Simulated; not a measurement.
Runs of the program on NbB2. It takes space group P6/mmm (No. 191, hexagonal). The conventional cell has a = 3.086 Å, b = 3.086 Å, c = 3.306 Å, α = 90.00°, β = 90.00°, γ = 120.00°. Nb (site symmetry 6/mmm) has 12 B at 2.43 Å as nearest neighbours. B (site symmetry -6m2) is surrounded by 3 B at 1.78 Å.

```tsv
level	U	hubbard projectors	double counting	gap on the mesh (eV)	pressure (GPa)
r2SCAN+U	Nb d U = 6 eV	ortho-atomic (the default)	fll (the default)	none	7.0
r2SCAN+U	Nb d U = 1 eV	ortho-atomic (the default)	fll (the default)	none	(b)
r2SCAN+U	Nb d U = 3 eV	ortho-atomic (the default)	fll (the default)	none	5.8
r2SCAN+U	Nb d U = 8 eV	ortho-atomic (the default)	fll (the default)	none	(a)
r2SCAN+U	Nb d U = 4 eV	ortho-atomic (the default)	fll (the default)	none	6.1
r2SCAN	-	-	-	none	4.8
r2SCAN+U	Nb d U = 2 eV	ortho-atomic (the default)	fll (the default)	none	5.4
r2SCAN+U	Nb d U = 5 eV	ortho-atomic (the default)	fll (the default)	none	6.5
```

Alike in all rows: task band structure; potentials or basis built-in PAW; no spin polarisation; cell as given; k mesh 10 × 10 × 8; cutoff (eV) 500; smearing fermi-dirac 0.05 eV.

**Question.** Fill in the values left out.

**Answer.** (a) 8.1; (b) 5.1.

Caveats: the PAW data sets come from PBE, with cores solved anew for the run's functional, which leaves a small shift of forces and pressure; U without spin polarisation on a metal has little footing (some runs); the U is typed as a test and isn't derived for this compound (some runs).

A k mesh can miss the band edges, and the runs leave out spin-orbit coupling on Nb.

A gap of «none» marks a metal or a gap under the smearing width.

Wall times with 3 atoms in the input: r2SCAN band structure, 4.2 s; r2SCAN+U band structure (7 runs), 4.7 to 5.7 s each. They ran on 2 threads of Arm Neoverse V1. Launch command: `dft run input.yaml --threads 2 --pin off --max-ram 5632MiB --backend cpu --events-out ev --progress --plain --runs-dir out`. This isn't a like-for-like benchmark. The hosts were shared, so the times are rough. The program was a development build.
